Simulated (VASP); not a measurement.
# Settings for Fe: self-consistent run

Fe, Im-3m (no. 229), 1 atom in the cell. PBE; PAW potentials Fe (PBE set). VASP 6.6.1.

Wanted: energy within 1 meV/atom; forces within 0.005 eV/Å; pressure within 0.1 GPa.

POSCAR:
```
Fe
1.0
   -1.4430000000      1.4430000000      1.4430000000
    1.4430000000     -1.4430000000      1.4430000000
    1.4430000000      1.4430000000     -1.4430000000
Fe
1
Direct
    0.0000000000      0.0000000000      0.0000000000
```

## One numerical tag moved

| One numerical tag moved | Energy less reference (meV/atom) | Forces, largest deviation (eV/Å) | Pressure (GPa) | SCF iterations | Time (s) |
|---|---|---|---|---|---|
| default | 0.0 | 0.0000 | -9.75 | 15 | 18 |
| NDAV = 2 | 0.0 | 0.0000 | -9.75 | 15 | 16 |
| EBREAK = 1e-10 | 0.0 | 0.0000 | -9.75 | 15 | 31 |
| DEPER = 0.6 | 0.0 | 0.0000 | -9.75 | 15 | 22 |
| NDAV = 8 | 0.0 | 0.0000 | -9.75 | 15 | 28 |
| DEPER = 0.05 | 0.0 | 0.0000 | -9.75 | 15 | 28 |
| LMAXPAW = 0 | 15.3 | 0.0000 | -8.65 | 16 | 20 |
| LDIAG = F | 0.0 | 0.0000 | -9.75 | 15 | 32 |
| LASYNC = T | 0.0 | 0.0000 | -9.75 | 15 | 26 |

## Question

For each series: keep the first row unless others stay within half of the tolerance and take at least 30 % less time, and then take the fastest.

## Answer

- one numerical tag moved: default

## The input

INCAR:
```
  ALGO = Normal
  EDIFF = 1E-7
  ENCUT = 520
  ISIF = 2
  ISMEAR = 1
  ISPIN = 2
  LASPH = True
  LCHARG = False
  LMAXMIX = 4
  LORBIT = 11
  LREAL = False
  LWAVE = False
  MAGMOM = 3
  NELM = 100
  PREC = Accurate
  SIGMA = 0.1
```

KPOINTS:
```
k-points
0
Gamma
  11 11 11
```

Commands:
```
cat potpaw_PBE.64/Fe/POTCAR > POTCAR
mpirun -np 1 vasp_std > vasp.out
```

The chosen input took VASP 6.6.1 18 s on 1 core (Intel Xeon Platinum 8375C @ 2.90GHz (Ice Lake)), a shared host.
